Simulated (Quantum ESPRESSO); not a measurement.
# ZnO (zincite) (P1) in Quantum ESPRESSO: convergence with number of bands

Aim: find how far number of bands must go before the results for ZnO (zincite) settle, at LDA. This setting moves, with any that are tied to it; all else stays.

Program: Quantum ESPRESSO 7.5. These are calculated values, not measurements. Logs are shortened: lines on timing, memory, paths and dates and some standing lists are left out, and cuts for length are marked.

## (1) The cell of the first run

The typed cell holds 4 atoms: a = 3.249 Å, b = 3.249 Å, c = 5.206 Å, α = 90.00°, β = 90.00°, γ = 120.00°.

The cell isn't the ideal one: atoms moved at random, drawn with an rms of 0.15 Å.

## (2) With number of bands 32

pw.in reads:

```
&CONTROL
  calculation = 'scf'
  prefix = 'pwscf'
  outdir = './tmp'
  pseudo_dir = './pseudo'
  tprnfor = .true.
  tstress = .true.
  disk_io = 'nowf'
/
&SYSTEM
  ibrav = 0
  nat = 4
  ntyp = 2
  ecutwfc = 45
  ecutrho = 360
  nbnd = 32
  occupations = 'smearing'
  smearing = 'fd'
  degauss = 0.00999582
/
&ELECTRONS
  conv_thr = 8d-10
  electron_maxstep = 120
  mixing_beta = 0.5
/
ATOMIC_SPECIES
Zn    65.3800 zn_lda_v1.uspp.F.UPF
O     15.9990 o_lda_v1.2.uspp.F.UPF
CELL_PARAMETERS angstrom
   3.2493080000    0.0000000000    0.0000000000
  -1.6246540000    2.8139832727    0.0000000000
   0.0000000000    0.0000000000    5.2057090000
ATOMIC_POSITIONS crystal
Zn     0.6756670000    0.2991970000   -0.0151680000
Zn     0.3936010000    0.7372010000    0.4791240000
O      0.3377690000    0.6461460000    0.8820160000
O      0.6622840000    0.3275280000    0.3914240000
K_POINTS automatic
6 6 4 0 0 0
```

Potentials or basis: GBRV 1.5 LDA.

The run is started by

```bash
$ OMP_NUM_THREADS=1 pw.x -in pw.in > pw.out
```

pw.out:

```text
This program is part of the open-source Quantum ESPRESSO suite
     for quantum simulation of materials; please cite
[... 6 lines left out ...]
     --------------------
     sticks:   dense  smooth     PW     G-vecs:    dense   smooth      PW
     Sum         931     463    151                37049    13093    2297

     Using Slab Decomposition

     bravais-lattice index     =            0
     lattice parameter (alat)  =       6.1403  a.u.
     unit-cell volume          =     321.2099 (a.u.)^3
     number of atoms/cell      =            4
     number of atomic types    =            2
     number of electrons       =        52.00
     number of Kohn-Sham states=           32
     kinetic-energy cutoff     =      45.0000  Ry
     charge density cutoff     =     360.0000  Ry
     scf convergence threshold =      8.0E-10
     mixing beta               =       0.5000
     number of iterations used =            8  plain     mixing
     Exchange-correlation= SLA  PZ   NOGX NOGC
                           (   1   1   0   0   0   0   0)

     celldm(1)=   6.140302  celldm(2)=   0.000000  celldm(3)=   0.000000
     celldm(4)=   0.000000  celldm(5)=   0.000000  celldm(6)=   0.000000

     crystal axes: (cart. coord. in units of alat)
               a(1) = (   1.000000   0.000000   0.000000 )
               a(2) = (  -0.500000   0.866025   0.000000 )
               a(3) = (   0.000000   0.000000   1.602098 )

     reciprocal axes: (cart. coord. in units 2 pi/alat)
               b(1) = (  1.000000  0.577350 -0.000000 )
               b(2) = (  0.000000  1.154701  0.000000 )
               b(3) = (  0.000000 -0.000000  0.624182 )

     PseudoPot. # 1 for Zn read from file:
     zn_lda_v1.uspp.F.UPF
     Pseudo is Ultrasoft, Zval = 20.0
     Generated by new atomic code, or converted to UPF format
[... 199 lines left out ...]

  -114.3913-114.2776 -69.0704 -69.0488 -69.0293 -68.9632 -68.9245 -68.9147
    -9.5278  -8.7003   2.0328   2.4280   2.5241   2.6158   2.7760   2.8802
     3.6225   3.7299   3.8528   3.9067   4.3677   7.5462   7.9428   8.1225
     8.3584   8.4118   9.2711  13.3358  16.3501  20.4413  21.5426  22.1089
[... 297 lines left out ...]
  -114.3911-114.2774 -69.0703 -69.0493 -69.0312 -68.9630 -68.9264 -68.9151
    -8.7759  -8.4596   1.9398   2.1564   2.6037   2.9042   3.1905   3.2389
     3.7699   3.8973   3.9362   4.0159   4.4250   4.5433   6.7873   6.8466
     7.1684   7.3391  13.7952  13.9013  16.6543  16.8200  18.6467  19.0459

          k =-0.5000-0.2887-0.3121 (  1640 PWs)   bands (ev):

  -114.3911-114.2774 -69.0706 -69.0502 -69.0297 -68.9629 -68.9254 -68.9162
    -8.8267  -8.4467   2.0350   2.1963   2.4410   2.9509   3.1458   3.3380
     3.7819   3.8970   3.9110   4.0217   4.3574   4.6951   6.7393   6.8841
     6.9867   7.4122  13.7964  14.1213  16.5990  16.6476  18.8507  19.1086
[... 143 lines left out ...]
  -114.3911-114.2774 -69.0702 -69.0493 -69.0312 -68.9629 -68.9260 -68.9154
    -8.7955  -8.4433   2.1029   2.3812   2.7670   2.8923   3.1100   3.3547
     3.7037   3.7759   3.9276   4.0871   4.5457   4.8906   5.8612   6.3146
     6.8015   7.4120  14.1333  15.3209  16.5136  16.8017  18.0291  19.5222

          k =-0.3333-0.3849-0.1560 (  1629 PWs)   bands (ev):

  -114.3911-114.2774 -69.0705 -69.0500 -69.0301 -68.9629 -68.9253 -68.9163
    -8.8381  -8.4282   2.1598   2.3867   2.6376   2.9174   3.2228   3.2791
     3.7132   3.8120   3.9363   4.1244   4.5481   5.0090   5.7477   6.1942
     6.7266   7.5779  14.0661  15.4492  16.5320  16.8411  18.0725  19.4411
[... 59 lines left out ...]
  -114.3911-114.2774 -69.0704 -69.0498 -69.0309 -68.9630 -68.9258 -68.9161
    -8.7263  -8.3944   2.2646   2.6127   2.8475   2.9544   3.1653   3.3703
     3.6902   3.7666   4.0509   4.1906   4.5008   4.8192   4.8792   5.9282
     6.7961   7.0905  15.8189  15.9543  16.2358  16.4822  17.6703  18.0455

     the Fermi energy is     8.9858 ev

!    total energy              =    -987.16162939 Ry
     estimated scf accuracy    <          1.4E-10 Ry
     smearing contrib. (-TS)   =      -0.00015147 Ry
     internal energy E=F+TS    =    -987.16147791 Ry

     The total energy is F=E-TS. E is the sum of the following terms:
     one-electron contribution =    -808.09363112 Ry
     hartree contribution      =     424.61314686 Ry
     xc contribution           =     -97.62254839 Ry
     ewald contribution        =    -506.05844527 Ry

     convergence has been achieved in  10 iterations

     Forces acting on atoms (cartesian axes, Ry/au):

     atom    1 type  1   force =    -0.01097966    0.01780000    0.01228123
     atom    2 type  1   force =    -0.00282634   -0.13732960    0.04843568
     atom    3 type  2   force =     0.00888780   -0.00842297   -0.00976947
     atom    4 type  2   force =     0.00491820    0.12795258   -0.05094744

     Total force =     0.202580     Total SCF correction =     0.000064

     Computing stress (Cartesian axis) and pressure

          total   stress  (Ry/bohr**3)                   (kbar)     P=      -23.41
  -0.00062881  -0.00007219  -0.00001034          -92.50      -10.62       -1.52
  -0.00007219   0.00075636  -0.00029704          -10.62      111.26      -43.70
  -0.00001034  -0.00029704  -0.00060497           -1.52      -43.70      -88.99

=------------------------------------------------------------------------------=
   JOB DONE.
=------------------------------------------------------------------------------=
```

Wall time 81 s (1 thread of Intel Xeon at 2.70GHz, shared host); peak memory 0.22 GiB.

Results:

* Free energy: -13431.0182 eV
* Pressure: -2.3 GPa
* Largest force: 3.745 eV/Å
* Band gap on the k mesh: 0.86 eV, direct

## (3) With number of bands 33

Changes to pw.in since step 2:

```diff
@@ -15,3 +15,3 @@
   ecutrho = 360
-  nbnd = 32
+  nbnd = 33
   occupations = 'smearing'
```

Potentials or basis: GBRV 1.5 LDA.

The run is started by

```bash
$ OMP_NUM_THREADS=1 pw.x -in pw.in > pw.out
```

Wall time 80 s (1 thread of Intel Xeon at 2.70GHz, shared host); peak memory 0.23 GiB.

What came out:

```yaml
Free_energy: -13431.0182 eV
Pressure: -2.3 GPa
Largest_force: 3.746 eV/Å
Band_gap_on_the_k_mesh: 0.86 eV, direct
```

## (4) With number of bands 34

Changes to pw.in since step 3:

```diff
@@ -15,3 +15,3 @@
   ecutrho = 360
-  nbnd = 33
+  nbnd = 34
   occupations = 'smearing'
```

The run is started by

```bash
$ OMP_NUM_THREADS=1 pw.x -in pw.in > pw.out
```

It took 97 s on 1 thread of Intel Xeon at 2.70GHz, shared host; peak memory 0.23 GiB.

Results:

```
Free energy            : -13431.0182 eV
Pressure               : -2.3 GPa
Largest force          : 3.747 eV/Å
Band gap on the k mesh : 0.86 eV, direct
```

## (5) With number of bands 36

Changes to pw.in since step 4:

```diff
@@ -15,3 +15,3 @@
   ecutrho = 360
-  nbnd = 34
+  nbnd = 36
   occupations = 'smearing'
```

The run is started by

```bash
$ OMP_NUM_THREADS=1 pw.x -in pw.in > pw.out
```

Run time: 100 s. Hardware: 1 thread of Intel Xeon at 2.70GHz, shared host; peak memory 0.23 GiB.

Results (log left out):

- Free energy: -13431.0182 eV
- Pressure: -2.4 GPa
- Largest force: 3.747 eV/Å
- Band gap on the k mesh: 0.86 eV, direct

## (6) With number of bands 40

Changes to pw.in since step 5:

```diff
@@ -15,3 +15,3 @@
   ecutrho = 360
-  nbnd = 36
+  nbnd = 40
   occupations = 'smearing'
```

Potentials or basis: GBRV 1.5 LDA.

The run is started by

```bash
$ OMP_NUM_THREADS=1 pw.x -in pw.in > pw.out
```

Run time: 1.9 min. Hardware: 1 thread of Intel Xeon at 2.70GHz, shared host; peak memory 0.24 GiB.

Results (log left out):

```
Free energy            : -13431.0182 eV
Pressure               : -2.3 GPa
Largest force          : 3.745 eV/Å
Band gap on the k mesh : 0.86 eV, direct
```

## (7) With number of bands 48

Changes to pw.in since step 6:

```diff
@@ -15,3 +15,3 @@
   ecutrho = 360
-  nbnd = 40
+  nbnd = 48
   occupations = 'smearing'
```

The run is started by

```bash
$ OMP_NUM_THREADS=1 pw.x -in pw.in > pw.out
```

Wall time 2.4 min (1 thread of Intel Xeon at 2.70GHz, shared host); peak memory 0.25 GiB.

The run converged. Its results:

* Free energy: -13431.0182 eV
* Pressure: -2.3 GPa
* Largest force: 3.745 eV/Å
* Band gap on the k mesh: 0.86 eV, direct

## (8) Result

```tsv
number of bands	energy less the tightest run, at zero smearing (meV/atom)	largest force (eV/Å)	SCF cycles	CPU time (s)	peak memory (GiB)
32	0.00	3.745	10	81	0.22
33	0.00	3.746	10	80	0.23
34	0.00	3.747	10	97	0.23
36	0.00	3.747	10	100	0.23
40	0.00	3.745	11	110	0.24
48	0.00	3.745	11	150	0.25
```

Against the tightest run, the energy stays within 1 meV/atom from 32 on; the largest force stays within 0.005 eV/Å from 32 on. The tightest run that finished is the yardstick and may itself not be fully converged.
